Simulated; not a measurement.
The system is GeSe.

```
CELL_PARAMETERS angstrom
10.79000 0.00000 0.00000
0.00000 3.82000 0.00000
0.00000 0.00000 4.38000
ATOMIC_POSITIONS crystal
Se 0.14800 0.25000 0.50300
Se 0.64800 0.25000 0.99700
Se 0.35200 0.75000 0.00300
Se 0.85200 0.75000 0.49700
Ge 0.87900 0.25000 0.10600
Ge 0.37900 0.25000 0.39400
Ge 0.62100 0.75000 0.60600
Ge 0.12100 0.75000 0.89400
```

| Quantity | Value |
| --- | --- |
| Program | unnamed code |
| Task | single point |
| Functional | PBE |
| Potentials or basis | all-electron LAPW, scalar-relativistic |
| Cutoff | 280 eV (chosen from the basis error) |
| Basis error allowed | 0.001 eV/atom |
| k mesh | 3 × 7 × 6 |
| Occupations | fermi-dirac, width 0.05 eV |
| Spin | no spin polarisation |

On this cell: pressure 3.2 GPa; largest force 0.252 eV/Å; band gap on the k mesh 0.64 eV, indirect (least direct gap 0.74 eV).

The same run follows on a disturbed copy (atoms moved at random, drawn with an rms of 0.05 Å):

```
Se Ge
1.0
    10.79000    0.00000    0.00000
     0.00000    3.82000    0.00000
     0.00000    0.00000    4.38000
Se Ge
4 4
Cartesian
  1.5569 0.9832 2.2314
  6.9531 0.9536 4.3723
  3.7733 2.8297 0.0083
  9.1400 2.8505 2.1362
  9.4737 0.9552 0.4960
  4.0780 0.9587 1.7106
  6.6724 2.9050 2.6820
  1.2974 2.8699 3.9022
```

Task: What does the disturbed cell give?

Result: The energy moves by +4.6 meV/atom; pressure 3.7 GPa; largest force 0.554 eV/Å; band gap on the k mesh 0.68 eV, indirect (least direct gap 0.76 eV).

Forces on the atoms (eV/Å):
```
Se  -0.090 -0.175 -0.304
Se  -0.088  0.116  0.068
Se   0.301  0.214 -0.041
Se   0.332  0.091  0.434
Ge   0.132 -0.058 -0.355
Ge   0.098 -0.119  0.085
Ge  -0.343 -0.151 -0.140
Ge  -0.343  0.082  0.253
```

Stress tensor (GPa, compression positive):
```
3.69 0.14 0.04
0.14 3.78 0.21
0.04 0.21 3.62
```

Caveats: an odd mesh through Γ misses points on the zone boundary, where band edges often lie.

Timing: of two timed runs behind this (PBE single point; inputs of 8 atoms), the shorter took 55 s of wall time and the longer 3.4 min, on 4 threads of Intel Xeon Platinum 8259CL (Skylake/Cascade Lake). Launch command: `dft run input.yaml --threads 4 --pin off --max-ram 10240MiB --backend cpu --events-out ev --progress --plain --runs-dir out`. The hosts were shared, so the times are rough. The program was a development build.
